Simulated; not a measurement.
The cell comes from COD entry 9008820, which wasn't checked; take it as a given geometry.

Below is the log of a run of the program.

```
La: projections on atomic orbitals take those of the free atom 1s2 2s2 2p6 3s2 3p6 3d10 4s2 4p6 4d10 4f0 5s2 5p6 5d1 6s2, of charge +0.00 (hamiltonian.pseudopotentials.projection_atoms)
Mg: projections on atomic orbitals take those of the free atom 1s2 2s2 2p6 3s2, of charge +0.00 (hamiltonian.pseudopotentials.projection_atoms)
LAPW: plane waves up to 6.047 Å⁻¹, error target 2.5e-4 eV per atom; small_component_spin mean_spin; Mg in spheres of 1.559 Å, 10 of its electrons in bands, Dirac shells []; La in spheres of 1.874 Å, 27 of its electrons in bands, Dirac shells []
Engine: dft
Pseudopotentials: kind: all_electron
Pseudopotential: La, LAPW, valence charge 27, Koelling and Harmon's equation, gaussian nucleus
Pseudopotential: Mg, LAPW, valence charge 10, Koelling and Harmon's equation, gaussian nucleus
Functional definition: SPW92
  exchange = slater_x
  correlation = pw_c
Crystal: 2 atoms, lattice volume = 62.335 Å³
Basis set: ecut = 139.29480488677774 eV, 251 PW (Γ), exchange–correlation at level 2
Bands: 23, of which v1, the nominal top of the filled ones, is band 19 counted from 1 (18 counted from 0)
Symmetry: 48 space group operations
Space group: Pm-3m (ITA 221), of the structure as read, at distance tolerance 4.0e-5 Å
k-points: 56 of 1000
Non-local potential: La, projectors of the file, none
Non-local potential: Mg, projectors of the file, none
Initial density: superposition of atomic densities (chi_scale 0.1, normalization cell, long waves kept (reshape's long-wave potential 0.00 eV rms))
Initial wavefunctions: plane waves of lowest kinetic energy (no species holds an atomic orbital)
Functional: x = slater, c = lda
iter 1 solved again at ethr=2.51e-4 eV; its pass at ethr=1.00e-1 eV (dr2=9.28e-2 eV) is discarded
SCF iter   1: F=—  HF=-236363.885004 eV  |F-HF|=—  |Δ(HF+E_count)|=         —  Δρ=8.41e-3  dr2=9.31e-2  ethr=2.51e-4  ⟨swp⟩=2.8  Hψ=8505  notcnv=0
preconditioner: auto → Kerker (q_TF=auto, 2.501 Å⁻¹)  [metal: Δε(μ)=0.037 eV  Ē_g=2.539 eV  σ=0.080 eV  W_gap=0.11  n_scr=18 (ndim 8)  ℏωp=10.5 eV  f_vac=0.000  D(μ)=1.92/eV (n_scr^D=18)]
SCF iter   2: F=—  HF=-236363.834137 eV  |F-HF|=—  |Δ(HF+E_count)|=   5.09e-2  Δρ=5.17e-3  dr2=3.08e-2  ethr=2.51e-4  ⟨swp⟩=2.3  Hψ=4423  notcnv=0
SCF iter   3: F=—  HF=-236363.821950 eV  |F-HF|=—  |Δ(HF+E_count)|=   1.22e-2  Δρ=2.80e-3  dr2=9.80e-3  ethr=8.34e-5  ⟨swp⟩=2.0  Hψ=4238  notcnv=0
SCF iter   4: F=—  HF=-236363.819891 eV  |F-HF|=—  |Δ(HF+E_count)|=   2.06e-3  Δρ=1.40e-3  dr2=2.20e-3  ethr=2.65e-5  ⟨swp⟩=2.1  Hψ=4240  notcnv=0
iter 5 solved again at ethr=5.57e-7 eV; its pass at ethr=5.94e-6 eV (dr2=2.06e-4 eV) is discarded
SCF iter   5: F=—  HF=-236363.819963 eV  |F-HF|=—  |Δ(HF+E_count)|=   7.16e-5  Δρ=3.59e-4  dr2=2.06e-4  ethr=5.57e-7  ⟨swp⟩=2.0  Hψ=6865  notcnv=0
SCF iter   6: F=—  HF=-236363.819885 eV  |F-HF|=—  |Δ(HF+E_count)|=   7.80e-5  Δρ=1.70e-4  dr2=4.13e-5  ethr=5.57e-7  ⟨swp⟩=2.0  Hψ=4218  notcnv=0
SCF iter   7: F=—  HF=-236363.819874 eV  |F-HF|=—  |Δ(HF+E_count)|=   1.11e-5  Δρ=6.86e-5  dr2=5.45e-6  ethr=1.12e-7  ⟨swp⟩=2.1  Hψ=4218  notcnv=0
SCF iter   8: F=—  HF=-236363.819874 eV  |F-HF|=—  |Δ(HF+E_count)|=   3.34e-7  Δρ=1.41e-5  dr2=1.94e-7  ethr=1.47e-8  ⟨swp⟩=2.1  Hψ=4221  notcnv=0
SCF iter   9: F=-236363.819873 eV  HF=-236363.819873 eV  |F-HF|=2.45e-8  |Δ(HF+E_count)|=   8.51e-8  Δρ=7.05e-6  dr2=6.79e-8  ethr=5.25e-10  ⟨swp⟩=2.9  Hψ=4331  notcnv=0
SCF 1 converged in 9 iterations: F = -236363.819873 eV  dr2 = 6.79e-8
NSCF: frozen V_eff on 99 k-points
SCF converged after 9 iterations
Free energy (F): -236363.819873 eV
Harris-Foulkes:  -236363.819873 eV  (|F-HF|=2.45e-8)
Internal energy: -236363.777173 eV  (E = F + TS)
E sigma→0 (E₀):  -236363.798523 eV
Entropy (-TS):   -0.042700 eV (-21.350 meV/atom)
Fermi energy:    9.941283 eV
--- Per-component energies (eV) ---
  E_band       = -2338.489410
  E_kinetic    = 252007.777251
  E_xc         = -5798.170989
  E_electrostatic = -482573.383436  (all electrons and nuclei)
  E_smearing   = -0.042700  (= −TS)
  E_closure    = 0.000000  (closes the sum)
  E_atoms      = -236356.370061  (free atoms, spherical and without spin; not in F)
  Σ components = -236363.819873   (vs F -236363.819873, Δ=0.00e0)
  Basis errors (estimates in eV, not in F): energy 5.6e-5 per atom: plane waves 5.1e-5 (2.6e-5 summed), levels above the bands 3.5e-10, relativity 4.1e-9, radial functions 5.0e-6, core shells 1.1e-7; eigenvalues (radial functions only) 4.9e-7; not estimated: angular momenta, meshes, grids; target (lapw.basis_error) 2.5e-4; muffin-tin radii Mg 1.559 Å, La 1.874 Å
--- Forces (eV/Å), atoms counted from 1 ---
  atom   1  La     0.00000000    -0.00000000     0.00000000
  atom   2  Mg    -0.00000000     0.00000000     0.00000000
  max |Σ_I F_I| component: 6.00e-31 eV/Å
--- Stress (GPa, compression-positive) ---
       -2.709135       0.000000       0.000000
        0.000000      -2.709135       0.000000
        0.000000       0.000000      -2.709135
  P = ⅓ Tr σ = -2.7091 GPa (-27.091 kbar)
--- Band table (eV; the first three rows and the last of 56) ---
  k-point 0: bands = ["-182.9669", "-182.9669", "-182.9669", "-87.3199", "-87.3199", "-87.3199", "-87.3190", "-87.3190", "-64.9136", "-32.3347", "-32.3347", "-32.3347", "-23.0077", "-6.4211", "-6.4211", "-6.4211", "5.1361", "9.3774", "9.3774", "11.4387", "11.4387", "11.4387", "11.5044"]
  k-point 1: bands = ["-182.9669", "-182.9669", "-182.9669", "-87.3199", "-87.3199", "-87.3199", "-87.3190", "-87.3190", "-64.9136", "-32.3349", "-32.3347", "-32.3347", "-23.0044", "-6.4718", "-6.4166", "-6.4166", "5.2734", "9.4310", "9.4507", "11.3861", "11.4347", "11.4347", "11.4883"]
  k-point 2: bands = ["-182.9669", "-182.9669", "-182.9669", "-87.3199", "-87.3199", "-87.3199", "-87.3190", "-87.3190", "-64.9135", "-32.3352", "-32.3347", "-32.3347", "-22.9958", "-6.6014", "-6.4050", "-6.4050", "5.6606", "9.5343", "9.5832", "11.2707", "11.4159", "11.4159", "11.4379"]
  k-point 55: bands = ["-182.9669", "-182.9669", "-182.9669", "-87.3199", "-87.3199", "-87.3199", "-87.3190", "-87.3190", "-64.9135", "-32.3357", "-32.3357", "-32.3357", "-22.9076", "-6.7730", "-6.7730", "-6.7730", "8.4250", "8.4250", "8.4250", "10.1052", "11.5079", "11.5079", "11.5079"]
--- Löwdin populations: 2 sites ---
  site symbol       q [e]
     0     La     57.7885
     1     Mg     10.9744
  spilling = 0.003437 (of n_electrons = 69.000000)
```

The cell and starting positions:

```
CELL_PARAMETERS angstrom
3.96500 0.00000 0.00000
0.00000 3.96500 0.00000
0.00000 0.00000 3.96500
ATOMIC_POSITIONS crystal
La 0.50000 0.50000 0.50000
Mg 0.00000 0.00000 0.00000
```

Parts of the input that the log doesn't repeat:

```yaml
  band_path:
    path:
      - [0.0, 0.0, 0.0]
      - [0.0, 0.5, 0.0]
      - [0.5, 0.5, 0.0]
      - [0.0, 0.0, 0.0]
      - [0.5, 0.5, 0.5]
      - [0.0, 0.5, 0.0]
      - [0.5, 0.5, 0.5]
      - [0.5, 0.5, 0.0]
    npoints: 14
output:
  forces: true
  stress: true
  eigenvalues: true
  populations: true
  dos: { projected: true, de: 0.2, e_range: [-14, 8] }
```

(1) Write the input that produced this log.

Answers

(1) 
```yaml
crystal:
  lattice:
    - [3.965, 0.0, 0.0]
    - [0.0, 3.965, 0.0]
    - [0.0, 0.0, 3.965]
  atoms:
    - { symbol: La, position: [0.5, 0.5, 0.5] }
    - { symbol: Mg, position: [0.0, 0.0, 0.0] }
kpoints:
  mp_grid: { grid: [10, 10, 10] }
  band_path:
    path:
      - [0.0, 0.0, 0.0]
      - [0.0, 0.5, 0.0]
      - [0.5, 0.5, 0.0]
      - [0.0, 0.0, 0.0]
      - [0.5, 0.5, 0.5]
      - [0.0, 0.5, 0.0]
      - [0.5, 0.5, 0.5]
      - [0.5, 0.5, 0.0]
    npoints: 14
scf:
  occupations: { method: fermi_dirac, width: 0.08 }
hamiltonian:
  xc: lda
  pseudopotentials: { kind: all_electron, lapw: { basis_error: 0.00025 } }
output:
  forces: true
  stress: true
  eigenvalues: true
  populations: true
  dos: { projected: true, de: 0.2, e_range: [-14, 8] }
```
This is the input that was run; digits and keys that the log doesn't show could differ in an equivalent one.

The run behind this (2 atoms in its input) took 17 s of wall time on one thread of Arm Neoverse V2, with a peak memory of 0.33 GiB. The command was `dft run input.yaml --threads 1 --pin off --max-ram 3072MiB --backend cpu --events-out ev --progress --plain --runs-dir out`. The host was shared, so the time is rough. The program was a development build.
